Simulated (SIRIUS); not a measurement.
# MnSe under changes of volume

One of the cells (24.642 Å³/atom); the others are scaled copies at fixed shape and fractional positions:

```
Se Mn
1.0
     0.00000    2.91000    2.91000
     2.91000    0.00000    2.91000
     2.91000    2.91000    0.00000
Se Mn
1 1
Direct
  0.75000 0.75000 0.75000
  0.00000 0.00000 0.00000
```

```yaml
Program: SIRIUS 7.12.0
Functional: LDA
Potentials_or_basis: all-electron FP-LAPW
Cutoff: 201 eV
Basis: apw+lo standard
k_mesh: 8 × 8 × 8
Occupations: fermi-dirac, width 0.05 eV
Spin: collinear spin, ferromagnetic start
Starting_moments: "[0.0, 4.0] μB"
```

| volume (Å³/atom) | energy over the lowest point (meV/atom) | moment (μB per cell) |
| --- | --- | --- |
| 23.164 | 0.00 | 4.55 |
| 23.656 | ? | ? |
| 24.149 | 13.00 | 4.69 |
| 24.642 | 22.59 | 4.76 |
| 25.135 | 33.76 | 4.81 |
| 25.628 | 46.56 | 4.85 |
| 26.121 | 61.69 | 4.88 |

What does the run at 23.656 Å³/atom give?

Energy over the lowest point 5.50 meV/atom; moment 4.62 μB per cell.

Worked out: A Birch-Murnaghan fit of order 3 (a polynomial in V^(-2/3)) to the other rows has no minimum within the range. It gives 5.63 meV/atom at 23.656 Å³/atom, against the run's 5.50. A parabola through the other rows of the moment, of slope 0.151 μB per Å³/atom there, gives 4.63 μB, against the run's 4.62.

Energies are extrapolated to zero smearing.

Caveats: a cell with one magnetic atom can't hold antiferromagnetic order, which such compounds often take.

Time and hardware: 7 timed runs behind this (LDA equation of state; inputs of 2 atoms) took 73 to 88 s of wall time each (median 84 s), on one thread of Arm Neoverse V2. The hosts were shared with other jobs, which can slow a run.
